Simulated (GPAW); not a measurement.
# HfPbO3 (Pm-3m) in GPAW: settings compared

Aim: see how the results for HfPbO3 move with the level of theory and the settings. Levels: PBEsol, PBEsol+U. Tasks: band structure.

Program: GPAW 26.7.0. These are calculated values, not measurements. Logs are shortened: lines on timing, memory, paths and dates and some standing lists are left out, and cuts for length are marked. The log counts tension as positive stress, the text compression.

### Step 1. The crystal as given

Symmetry: Pm-3m, No. 221, cubic system. The conventional cell has a = 4.155 Å, b = 4.155 Å, c = 4.155 Å, α = 90.00°, β = 90.00°, γ = 90.00°. Around Pb (site symmetry m-3m) lie 12 O at 2.94 Å. Hf (site symmetry m-3m) is surrounded by 6 O at 2.08 Å. Around O (site symmetry 4/mmm) lie 2 Hf at 2.08 Å.

The cell comes from a database or a generator and needn't be the stable form of this composition.

### Step 2. Band structure, PBEsol

run.py reads:

```python
from ase import Atoms
from ase.dft.bandgap import bandgap
from ase.io import write
from ase.units import GPa
from gpaw import GPAW, PW, setup_paths

setup_paths.insert(0, '.')

atoms = Atoms(['Pb', 'Hf', 'O', 'O', 'O'],
              cell=[[4.155481, 0.0, 0.0],
                    [0.0, 4.155481, 0.0],
                    [0.0, 0.0, 4.155481]],
              scaled_positions=[[0.0, 0.0, 0.0],
                                [0.5, 0.5, 0.5],
                                [0.5, 0.5, 0.0],
                                [0.5, 0.0, 0.5],
                                [0.0, 0.5, 0.5]],
              pbc=True)

calc = GPAW(mode=PW(800),
            xc='PBEsol',
            kpts={'size': (7, 7, 7), 'gamma': True},
            occupations={'name': 'fermi-dirac', 'width': 0.05},
            nbands=38,
            convergence={'density': 1e-05, 'energy': 1e-05},
            maxiter=150,
            txt='gpaw.txt')
atoms.calc = calc
energy = atoms.get_potential_energy()
forces = atoms.get_forces()
stress = atoms.get_stress()
calc.write('gs.gpw')
write('result.traj', atoms)
print(f'Energy: {energy:.6f} eV')
print('Forces (eV/A):')
print(forces.round(4))
print('Stress (GPa):', (stress / GPa).round(3))
print('Fermi level:', round(calc.get_fermi_level(), 4), 'eV')
print(f'Gap: {bandgap(calc)[0]:.4f} eV, direct: {bandgap(calc, direct=True)[0]:.4f} eV')

path = atoms.cell.bandpath('GXMGRX,MR', npoints=100, eps=1e-4)
bs_calc = calc.fixed_density(kpts=path, symmetry='off', nbands=56,
                             convergence={'bands': 'CBM+6.0', 'eigenstates': 1e-6}, txt='bands.txt')
bs = bs_calc.band_structure()
bs.write('bs.json')
print(f'Gap on the path: {bandgap(bs_calc)[0]:.4f} eV')
```

Potentials or basis: PAW data sets generated in the run's folder for this functional, pw.

Launch:

```console
> gpaw-setup -f PBEsol Hf O Pb
> OMP_NUM_THREADS=1 python run.py
```

gpaw.txt:

```text
__  _  _
 | _ |_)|_||  |
 |__||  | ||/\| - 26.7.0

Input parameters:
  mode=PW(ecut=800.0),
  convergence={'density': 1e-05, 'energy': 1e-05},
  kpts=MonkhorstPack(size=(7, 7, 7), gamma=True),
  maxiter=150,
  nbands=38,
  occupations=Occupations(name='fermi-dirac', width=0.05),
  xc=XC(name='PBEsol')

Diagonalizing LCAO Hamiltonian
Converting LCAO to pw mode
    .---------.
   /|         |
  / |         |
 *  |         |
 |O |  Hf     |
 |  .---------.
 | /  O      /
 |/    O    /
 Pb--------*

Atoms  # Å, Bohr magnetons
|   | symbol |        x |        y |        z |    initial magnetic moments |
|---|--------|----------|----------|----------|-----------------------------|
| 0 |     Pb | 0.000000 | 0.000000 | 0.000000 | ( 0.0000,  0.0000,  0.0000) |
| 1 |     Hf | 2.077740 | 2.077740 | 2.077740 | ( 0.0000,  0.0000,  0.0000) |
| 2 |      O | 2.077740 | 2.077740 | 0.000000 | ( 0.0000,  0.0000,  0.0000) |
| 3 |      O | 2.077740 | 0.000000 | 2.077740 | ( 0.0000,  0.0000,  0.0000) |
| 4 |      O | 0.000000 | 2.077740 | 2.077740 | ( 0.0000,  0.0000,  0.0000) |

Unit cell  # Å
| periodic |        x |        y |        z |  lengths |    angles |
|----------|----------|----------|----------|----------|-----------|
|      yes | 4.155481 | 0.000000 | 0.000000 | 4.155481 | 90.000000 |
|      yes | 0.000000 | 4.155481 | 0.000000 | 4.155481 | 90.000000 |
|      yes | 0.000000 | 0.000000 | 4.155481 | 4.155481 | 90.000000 |

Number of symmetries: 48
Symmetry operations  # r_c * U_cc + t_c -> r_c
|    | kind |            matrix            |
|----|------|------------------------------|
|  0 |  E   |  1, 0, 0,  0, 1, 0,  0, 0, 1 |
|  1 |  σ   |  1, 0, 0,  0, 1, 0,  0, 0,-1 |
|  2 |  σ   |  1, 0, 0,  0, 0, 1,  0, 1, 0 |
|  3 |  C4  |  1, 0, 0,  0, 0, 1,  0,-1, 0 |
|  4 |  C4  |  1, 0, 0,  0, 0,-1,  0, 1, 0 |
|  5 |  σ   |  1, 0, 0,  0, 0,-1,  0,-1, 0 |
|  6 |  σ   |  1, 0, 0,  0,-1, 0,  0, 0, 1 |
|  7 |  C2  |  1, 0, 0,  0,-1, 0,  0, 0,-1 |
|  8 |  σ   |  0, 1, 0,  1, 0, 0,  0, 0, 1 |
|  9 |  C2  |  0, 1, 0,  1, 0, 0,  0, 0,-1 |
| 10 |  C3  |  0, 1, 0,  0, 0, 1,  1, 0, 0 |
| 11 |  S6  |  0, 1, 0,  0, 0, 1, -1, 0, 0 |
| 12 |  S6  |  0, 1, 0,  0, 0,-1,  1, 0, 0 |
| 13 |  C3  |  0, 1, 0,  0, 0,-1, -1, 0, 0 |
| 14 |  C4  |  0, 1, 0, -1, 0, 0,  0, 0, 1 |
| 15 |  S4  |  0, 1, 0, -1, 0, 0,  0, 0,-1 |
| 16 |  C3  |  0, 0, 1,  1, 0, 0,  0, 1, 0 |
| 17 |  S6  |  0, 0, 1,  1, 0, 0,  0,-1, 0 |
| 18 |  σ   |  0, 0, 1,  0, 1, 0,  1, 0, 0 |
| 19 |  C4  |  0, 0, 1,  0, 1, 0, -1, 0, 0 |
| 20 |  C2  |  0, 0, 1,  0,-1, 0,  1, 0, 0 |
| 21 |  S4  |  0, 0, 1,  0,-1, 0, -1, 0, 0 |
| 22 |  S6  |  0, 0, 1, -1, 0, 0,  0, 1, 0 |
| 23 |  C3  |  0, 0, 1, -1, 0, 0,  0,-1, 0 |
| 24 |  S6  |  0, 0,-1,  1, 0, 0,  0, 1, 0 |
| 25 |  C3  |  0, 0,-1,  1, 0, 0,  0,-1, 0 |
| 26 |  C4  |  0, 0,-1,  0, 1, 0,  1, 0, 0 |
| 27 |  σ   |  0, 0,-1,  0, 1, 0, -1, 0, 0 |
| 28 |  S4  |  0, 0,-1,  0,-1, 0,  1, 0, 0 |
| 29 |  C2  |  0, 0,-1,  0,-1, 0, -1, 0, 0 |
| 30 |  C3  |  0, 0,-1, -1, 0, 0,  0, 1, 0 |
| 31 |  S6  |  0, 0,-1, -1, 0, 0,  0,-1, 0 |
| 32 |  C4  |  0,-1, 0,  1, 0, 0,  0, 0, 1 |
| 33 |  S4  |  0,-1, 0,  1, 0, 0,  0, 0,-1 |
| 34 |  S6  |  0,-1, 0,  0, 0, 1,  1, 0, 0 |
| 35 |  C3  |  0,-1, 0,  0, 0, 1, -1, 0, 0 |
| 36 |  C3  |  0,-1, 0,  0, 0,-1,  1, 0, 0 |
| 37 |  S6  |  0,-1, 0,  0, 0,-1, -1, 0, 0 |
| 38 |  σ   |  0,-1, 0, -1, 0, 0,  0, 0, 1 |
| 39 |  C2  |  0,-1, 0, -1, 0, 0,  0, 0,-1 |
| 40 |  σ   | -1, 0, 0,  0, 1, 0,  0, 0, 1 |
| 41 |  C2  | -1, 0, 0,  0, 1, 0,  0, 0,-1 |
| 42 |  C2  | -1, 0, 0,  0, 0, 1,  0, 1, 0 |
| 43 |  S4  | -1, 0, 0,  0, 0, 1,  0,-1, 0 |
| 44 |  S4  | -1, 0, 0,  0, 0,-1,  0, 1, 0 |
| 45 |  C2  | -1, 0, 0,  0, 0,-1,  0,-1, 0 |
| 46 |  C2  | -1, 0, 0,  0,-1, 0,  0, 0, 1 |
| 47 |  i   | -1, 0, 0,  0,-1, 0,  0, 0,-1 |

BZ-sampling:
  Number of BZ points: 343
  Number of IBZ points: 20

  Monkhorst-Pack size: [7, 7, 7]
  Monkhorst-Pack shift: [0, 0, 0]

K-points  # in reciprocal-cell coordinates
|     |                                coordinates |     weight |
|-----|--------------------------------------------|------------|
|   0 | (  0.00000000,   0.00000000,   0.00000000) | 0.00291545 |
|   1 | (  0.14285714,   0.00000000,   0.00000000) | 0.01749271 |
|   2 | (  0.14285714,   0.14285714,   0.00000000) | 0.03498542 |
|   3 | (  0.14285714,   0.14285714,   0.14285714) | 0.02332362 |
|   4 | (  0.28571429,   0.00000000,   0.00000000) | 0.01749271 |
|   5 | (  0.28571429,   0.14285714,   0.00000000) | 0.06997085 |
|   6 | (  0.28571429,   0.14285714,   0.14285714) | 0.06997085 |
|   7 | (  0.28571429,   0.28571429,   0.00000000) | 0.03498542 |
|   8 | (  0.28571429,   0.28571429,   0.14285714) | 0.06997085 |
|   9 | (  0.28571429,   0.28571429,   0.28571429) | 0.02332362 |
| ... |                                            |            |
|  19 | (  0.42857143,   0.42857143,   0.42857143) | 0.02332362 |

Plane wave coefficients: 3743
Cutoff: 800.0 eV

Spin-components: 1 (collinear spins)
Bands:           38
Projectors:      27
Spin-degeneracy: 2
Datatype:        complex128

Parallelization:
  kpt:    1
  domain: 1
  band:   1

Density:
  Valence electrons: 44.0
  Components: 1
  Grid points: [28 28 28]
  Charge: 0.0  # |e|

Potential:
  Grid points: [28 28 28]

species:
  Pb:
    name:    Lead
    Z:       82.0
    valence: 14
    core:    68
    charge:  0.0  # [|e|]
    compensation charges:
      type: gauss
      rc: 0.38  # [Å]
      lmax: 2
    cutoffs:
      filter: 2.36  # [Å]
      core: 2.43  # [Å]
    projectors
    | kind |    occ | energy [eV] | rcut [Å] |
    |------|--------|-------------|----------|
    |   6s |  2.000 |     -12.024 |    1.259 |
    |   6p |  2.000 |      -3.525 |    1.275 |
    |   5d | 10.000 |     -21.194 |    1.217 |
    |    s |        |      15.187 |    1.259 |
    |    p |        |      23.686 |    1.275 |
    |    d |        |       6.017 |    1.217 |

    Using partial waves for Pb as LCAO basis

  Hf:
    name:    Hafnium
    Z:       72.0
    valence: 12
    core:    60
    charge:  0.0  # [|e|]
    compensation charges:
      type: gauss
      rc: 0.41  # [Å]
      lmax: 2
    cutoffs:
      filter: 2.36  # [Å]
      core: 4.02  # [Å]
    projectors
    | kind |    occ | energy [eV] | rcut [Å] |
    |------|--------|-------------|----------|
    |   5s |  2.000 |     -66.855 |    1.397 |
    |   6s |  2.000 |      -5.120 |    1.397 |
    |   5p |  6.000 |     -35.615 |    1.307 |
    |   6p |  0.000 |      -1.375 |    1.307 |
    |   5d |  2.000 |      -2.724 |    1.334 |
    |    d |        |      24.487 |    1.334 |

    Using partial waves for Hf as LCAO basis

  O:
    name:    Oxygen
    Z:       8.0
    valence: 6
    core:    2
    charge:  0.0  # [|e|]
    compensation charges:
      type: gauss
      rc: 0.21  # [Å]
      lmax: 2
    cutoffs:
      filter: 1.17  # [Å]
      core: 0.83  # [Å]
    projectors
    | kind |    occ | energy [eV] | rcut [Å] |
    |------|--------|-------------|----------|
    |   2s |  2.000 |     -23.808 |    0.688 |
    |   2p |  4.000 |      -8.972 |    0.598 |
    |    s |        |       3.404 |    0.688 |
    |    p |        |      18.239 |    0.598 |
    |    d |        |       0.000 |    0.619 |

    Using partial waves for O as LCAO basis

Reference energy: -982987.270387  # eV

eigensolver:
  PPCG
  Converge bands: occupied
  niter=2

density mixing:
  MSR1-Mixer
  Pratt-step length: 0.05
  Maximum mixing coefficient: 0.75
  Old densities: 10
  SVD Regularization: 0.005
  Good broyden scale: 1.0
  Trust region scale: 1.0
  Backstep threshold: 4.0
  History deletion threshold: 6.0
  Fourier metric: weight=20.0, sigma=0.015

occupation numbers:
  Fermi-Dirac:
    width: 0.0500  # eV

poisson solver:
  ecut: 6400.0  # eV

xc functional:
  name: PBEsol with 2 nearest neighbor stencil

convergence criteria:
- Maximum integral of absolute [dens]ity change: 1e-05 electrons / valence electron
- Maximum [total energy] change in last 3 cyles: 1e-05 eV / valence electron
- Maximum integral of absolute [eigenst]ate change: 4e-08 eV^2 / valence electron
maximum number of iterations: 150

SCF iterations
|iter     | |      energy | eigst |  dens |
|---------|-|-------------|-------|-------|
|iter:   1| |  -47.299475 | +0.17 |       |
|iter:   2| |  -45.545619 | -1.38 | -0.88 |
|iter:   3| |  -41.256553 | -0.83 | -0.94 |
|iter:   4| |  -41.205520 | -2.71 | -1.51 |
|iter:   5| |  -41.190300 | -3.20 | -1.74 |
|iter:   6| |  -41.190566 | -4.94 | -2.62 |
|iter:   7| |  -41.190632c| -5.66 | -3.06 |
|iter:   8| |  -41.190632c| -7.36 | -4.11 |
|iter:   9| |  -41.190633c| -7.48c| -4.57 |
|iter:  10| |  -41.190633c| -8.33c| -5.49c|

Converged in 10 steps
Energy contributions relative to reference atoms: (reference = -982987.270387)

Energy contributions:
  Kinetic:          43.988047
  Coulomb:         -50.080154
  Zero:              0.430850
  External:          0.000000
  Xc:              -35.529375
  Entropy:          -0.000000
  Spinorbit:         0.000000
  ----------------------------
  Free energy:     -41.190633
  Extrapolated:    -41.190633

dipole moment: (-29.225737, -29.225737, -29.225737)  # |e|*Ang

Fermi level: 7.330
Eigenvalues  # (at kpt = [0.000, 0.000, 0.000])
| band index |      eig [eV] | occ [0-2] |
|------------|---------------|-----------|
|          0 |       -53.747 |     2.000 |
|        ... |               |           |
|         14 |         3.312 |     2.000 |
|         15 |         3.312 |     2.000 |
|         16 |         5.047 |     2.000 |
|         17 |         5.047 |     2.000 |
|         18 |         5.047 |     2.000 |
|         19 |         5.567 |     2.000 |
[... 8 lines left out ...]
|         28 |        14.307 |     0.000 |
|         29 |        14.307 |     0.000 |
|        ... |               |           |
|         37 |        23.822 |     0.000 |

Gap: 2.600 eV
Transition (v -> c):
  (s=0, k=19, n=21, [0.43, 0.43, 0.43]) -> (s=0, k=10, n=22, [0.43, 0.00, 0.00])
Direct/indirect transitions are different
Direct gap: 2.718 eV
Transition at: (s=0, k=10, n=21, [0.43, 0.00, 0.00])

Forces  # eV/Ang
|       x |        y |        z |
|---------|----------|----------|
| 0.00000 |  0.00000 |  0.00000 |  # Pb   0
| 0.00000 |  0.00000 | -0.00000 |  # Hf   1
| 0.00000 | -0.00000 |  0.00000 |  # O    2
| 0.00000 |  0.00000 |  0.00000 |  # O    3
| 0.00000 | -0.00000 |  0.00000 |  # O    4

Stress tensor  # eV/Ang^3
|        x |        y |        z |
|----------|----------|----------|
| 0.025218 | 0.000000 | 0.000000 |
| 0.000000 | 0.025218 | 0.000000 |
| 0.000000 | 0.000000 | 0.025218 |

# Writing to gs.gpw (mode='')
```

Wall time 3.6 min (1 thread of Arm Neoverse V2, shared host); peak memory 0.72 GiB.

What came out:

```
Free energy             : -41.1906 eV
Pressure                : -4.0 GPa
Band gap on the k mesh  : 2.60 eV, indirect (least direct gap 2.72 eV)
Band gap along the path : 2.30 eV, indirect (least direct gap 2.34 eV)
```

Levels at the corners of the path, in eV from the valence-band top:
| point | band 18 | band 19 | band 20 | band 21 | band 22 | band 23 | band 24 | band 25 | band 26 | band 27 |
| --- | --- | --- | --- | --- | --- | --- | --- | --- | --- | --- |
| Γ | -0.99 | -0.99 | -0.47 | -0.47 | -0.47 | 4.10 | 4.10 | 4.10 | 6.39 | 6.39 |
| X | -1.75 | -1.23 | -0.49 | -0.49 | -0.04 | 2.30 | 4.15 | 5.13 | 5.13 | 7.09 |
| M | -2.06 | -2.06 | -1.55 | -1.05 | 0.00 | 4.28 | 4.39 | 4.39 | 6.41 | 6.41 |
| Γ | -0.99 | -0.99 | -0.47 | -0.47 | -0.47 | 4.10 | 4.10 | 4.10 | 6.39 | 6.39 |
| R | -3.84 | -3.84 | -0.02 | -0.02 | -0.02 | 5.66 | 5.66 | 5.66 | 7.87 | 7.87 |
| X | -1.75 | -1.23 | -0.49 | -0.49 | -0.04 | 2.30 | 4.15 | 5.13 | 5.13 | 7.09 |
| M | -2.06 | -2.06 | -1.55 | -1.05 | 0.00 | 4.28 | 4.39 | 4.39 | 6.41 | 6.41 |
| R | -3.84 | -3.84 | -0.02 | -0.02 | -0.02 | 5.66 | 5.66 | 5.66 | 7.87 | 7.87 |

Caveat: spin-orbit coupling is left out, which as a rule narrows the gap of such compounds by several tenths of an eV; the mesh misses the band edges, which the band path finds closer together.

### Step 3. Band structure, PBEsol+U

Edit run.py of step 2 so:

```diff
@@ -23,2 +23,3 @@
             occupations={'name': 'fermi-dirac', 'width': 0.05},
+            setups={'Hf': ':d,1.0'},
             nbands=38,
```

Potentials or basis: PAW data sets generated in the run's folder for this functional, pw.

Launch:

```console
> gpaw-setup -f PBEsol Hf O Pb
> OMP_NUM_THREADS=1 python run.py
```

Run time: 3.7 min. Hardware: 1 thread of Arm Neoverse V2, shared host; peak memory 0.72 GiB.

It converged, with:

```
Free energy             : -40.4279 eV
Pressure                : -2.9 GPa
Band gap on the k mesh  : 2.59 eV, indirect (least direct gap 2.71 eV)
Band gap along the path : 2.29 eV, indirect (least direct gap 2.33 eV)
```

Levels at the corners of the path, in eV from the valence-band top:
| point | band 20 | band 21 | band 22 | band 23 | band 24 | band 25 |
| --- | --- | --- | --- | --- | --- | --- |
| Γ | -0.50 | -0.50 | -0.50 | 4.37 | 4.37 | 4.37 |
| X | -0.51 | -0.51 | -0.04 | 2.29 | 4.43 | 5.16 |
| M | -1.52 | -1.09 | 0.00 | 4.26 | 4.39 | 4.39 |
| Γ | -0.50 | -0.50 | -0.50 | 4.37 | 4.37 | 4.37 |
| R | -0.02 | -0.02 | -0.02 | 5.68 | 5.68 | 5.68 |
| X | -0.51 | -0.51 | -0.04 | 2.29 | 4.43 | 5.16 |
| M | -1.52 | -1.09 | 0.00 | 4.26 | 4.39 | 4.39 |
| R | -0.02 | -0.02 | -0.02 | 5.68 | 5.68 | 5.68 |

Caveat: spin-orbit coupling is left out, which as a rule narrows the gap of such compounds by several tenths of an eV; the mesh misses the band edges, which the band path finds closer together.

[end of part 1 of 2]
